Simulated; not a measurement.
Level of theory: DFT PBE, scalar-relativistic, plane waves, PAW.

Cutoff 420 eV; k points 6×8×4 on the computed 8-atom cell (Γ-centred); Gaussian smearing, width 0.02 eV; no spin polarisation.

Structure with the computed forces (eV/Å) in the last three columns:

```xyz
8
Lattice="4.9002 -0.0256 0.0216 -0.0159 2.9951 0.0017 0.0199 0.0030 5.1791" Properties=species:S:1:pos:R:3:forces:R:3 pbc="T T T" pressure_GPa=43.24
Al    2.4635    1.4246    0.7552   -0.3500   -0.2230    3.7850
Al   -0.0110    1.6461    4.4576   -0.9190   -1.6840   -4.3570
Al    0.0344   -0.0983    1.6841   -0.0680    2.1350    3.6050
Ga    2.4133   -0.0195    3.4222    2.3090    3.0280   -1.3480
N     0.7089    0.0231    3.5155   -6.5880    1.3480   -0.5430
N     0.5336    1.4650    0.8931    2.6850   -1.7680    0.6040
N     2.9285    1.5929    4.2813    4.5530   -3.2740    1.6710
N     3.1470   -0.0952    1.7647   -1.6210    0.4380   -3.4170
```

Stress tensor (GPa, compression positive):

```
40.40 -2.66 -4.27
-2.66 41.23 -5.73
-4.27 -5.73 48.08
```

Cost: 1 run of about 0.24 core-minutes, on Intel Xeon Platinum 8488C (Sapphire Rapids) (shared hosts).